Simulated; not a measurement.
Crystal: SiO2.

```
Si O
1.0
     4.91656    0.00000    0.00000
    -2.45828    4.25786    0.00000
     0.00000    0.00000    5.43163
Si O
3 6
Direct
  0.46880 0.00000 0.66667
  0.53120 0.53120 0.00000
  0.00000 0.46880 0.33333
  0.73144 0.14454 0.45218
  0.85546 0.58690 0.11885
  0.41310 0.26856 0.78551
  0.26856 0.41310 0.21449
  0.58690 0.85546 0.88115
  0.14454 0.73144 0.54782
```

The cell comes from a database or a generator and needn't be the stable form of this composition.

* Program: an electronic-structure code
* Task: relaxation of cell and atoms
* Functional: PBE
* Potentials or basis: built-in PAW
* Cutoff: 420 eV (not typed: the program's choice for these potentials)
* k mesh: 6 × 6 × 5
* Occupations: fermi-dirac, width 0.05 eV
* Spin: no spin polarisation

At the start: volume 12.63 Å³/atom.

How do energy, volume and symmetry change on relaxing?

It ends after 10 steps and the volume is 13.36 Å³/atom (+5.7 %); space group P3_221 (No. 154, to 0.05 Å).

The path:
```
step  energy change (eV)  largest force (eV/Å)  volume (Å³)
   1              0.0000                0.2841       113.71
   2             -0.0352                0.1413       115.51
   3             -0.0440                0.0398       117.53
   4             -0.0438                0.0397       118.41
   5             -0.0428                0.0178       118.94
   6             -0.0429                0.0011       118.95
   7             -0.0685                0.0009       118.95
   8             -0.0664                0.0048       119.89
   9             -0.0653                0.0010       120.22
  10             -0.0701                0.0011       120.22
```

Final structure:
```cif
data_structure
_symmetry_space_group_name_H-M 'P 1'
_symmetry_Int_Tables_number 1
_cell_length_a 5.0197
_cell_length_b 5.0197
_cell_length_c 5.5090
_cell_angle_alpha 90.000
_cell_angle_beta 90.000
_cell_angle_gamma 120.000
_cell_volume 120.22
loop_
_atom_site_label
_atom_site_type_symbol
_atom_site_fract_x
_atom_site_fract_y
_atom_site_fract_z
_atom_site_occupancy
Si1 Si 0.47645 0.00000 0.66667 1
Si2 Si 0.52355 0.52355 0.00000 1
Si3 Si 0.00000 0.47645 0.33333 1
O1 O 0.74412 0.15858 0.46116 1
O2 O 0.84142 0.58554 0.12783 1
O3 O 0.41446 0.25588 0.79449 1
O4 O 0.25588 0.41446 0.20551 1
O5 O 0.58554 0.84142 0.87217 1
O6 O 0.15858 0.74412 0.53884 1
```

Caveat: the plane-wave basis is chosen anew once the cell has moved, so the energies of steps on either side of that aren't comparable; the pressure holds a Pulay correction of +0.6 GPa for the finite cutoff.

A run of the PBE cell relaxation behind this (9 atoms in its input) took 24 s of wall time on 4 threads of AMD EPYC 7R13 (Zen 3), with a peak memory of 0.49 GiB. Command: `dft run input.yaml --threads 4 --pin off --max-ram 11264MiB --backend cpu --events-out ev --progress --plain --runs-dir out`. The host was shared with other jobs. The program was a development build.
